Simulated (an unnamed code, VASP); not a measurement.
## Two plane-wave programs on CdO2

Contents of INCAR:

```
PREC     = Accurate       # precision mode
ENCUT    = 520            # plane-wave cutoff, eV
EDIFF    = 1E-7           # SCF threshold, eV
ISMEAR   = -1             # smearing method
SIGMA    = 0.05           # smearing width, eV
LREAL    = F              # projectors in reciprocal space
LASPH    = T              # aspherical terms in the spheres
NELM     = 60             # most SCF steps
ALGO     = Normal         # electronic algorithm
ISIF     = 2              # what is computed and relaxed
LWAVE    = F              # write WAVECAR
LCHARG   = F              # write CHGCAR
GGA      = PE             # functional
NBANDS   = 33             # bands
```

File KPOINTS:

```
Automatic mesh
0
Gamma
  7 7 10
```

The input POSCAR:

```
CdO2
1.0
    2.7146700000     -5.9523170000      0.0000000000
    2.7146700000      5.9523170000      0.0000000000
   -2.4431500000      0.0000000000      2.7149080000
Cd O
2 4
Direct
    0.1150620000      0.8234620000      0.9451220000
    0.8175580000      0.1123900000      0.9447370000
    0.2266500000      0.6989700000      0.4233330000
    0.6858910000      0.2077890000      0.4035310000
    0.6557140000      0.6602270000      0.8107240000
    0.0326560000      0.0307350000      0.6302130000
```

input.yaml

```yaml
crystal:
  lattice:
    - [2.71467, -5.952317, 0.0]
    - [2.71467, 5.952317, 0.0]
    - [-2.44315, 0.0, 2.714908]
  atoms:
    - { symbol: Cd, position: [0.115062, 0.823462, 0.945122] }
    - { symbol: Cd, position: [0.817558, 0.11239, 0.944737] }
    - { symbol: O, position: [0.22665, 0.69897, 0.423333] }
    - { symbol: O, position: [0.685891, 0.207789, 0.403531] }
    - { symbol: O, position: [0.655714, 0.660227, 0.810724] }
    - { symbol: O, position: [0.032656, 0.030735, 0.630213] }
hamiltonian:
  xc: pbe
  pseudopotentials: { kind: paw }
kpoints:
  mp_grid: { grid: [7, 7, 10] }
scf:
  occupations: { method: fermi_dirac, width: 0.05 }
output:
  forces: true
  stress: true
  eigenvalues: true
  write_density: true
  write_potential: true
  elf: true
  volumetric_format: npy
```

Change from the starting cell: atoms moved at random, drawn with an rms of 0.05 Å.

Alike in both runs: task single point; functional PBE; k mesh 7 × 7 × 10; occupations fermi-dirac, width 0.05 eV; no spin polarisation.

|  | VASP | unnamed code |
| --- | --- | --- |
| version | VASP 6.6.1 | unnamed code |
| potentials or method | VASP PAW PBE potentials, release 64 (Cd, O) | unnamed-code PAW |
| plane-wave cutoff (eV) | 520 | 420 |
| valence electrons in the cell | 48 | 64 |

The unnamed code gave:

- gap on the k mesh at the Fermi level (eV): none
- pressure (GPa): -3.4
- largest component of the traceless stress (GPa): 3.64
- rms of the force components (eV/Å): 0.491

Which values does VASP return?

gap on the k mesh at the Fermi level (eV): none; pressure (GPa): -2.4; largest component of the traceless stress (GPa): 3.93; rms of the force components (eV/Å): 0.497.

Atom by atom the forces differ by 0.038 eV/Å (rms over components). A gap of «none» marks a metal or a gap that the smearing closes. The two sets of potentials don't hold the same shells in valence.

Caveats: the pressure holds a Pulay correction of +0.6 GPa for the finite cutoff (unnamed code).

How long it took:

|  | VASP | unnamed code |
| --- | --- | --- |
| wall time | not given | 34 s |
| run on | 1 core | 2 threads |
| processor | Intel Xeon 6975P-C (Granite Rapids) | AMD EPYC 9R14 (Zen 4) |
| launch command | `mpirun -np 1 vasp_std > vasp.out` | `dft run input.yaml --threads 2 --pin off --max-ram 5120MiB --backend cpu --events-out ev --progress --plain --runs-dir out` |

Each run was timed once on a shared host, so it is rough. A run may also have computed things that aren't shown. The unnamed code was a development build.
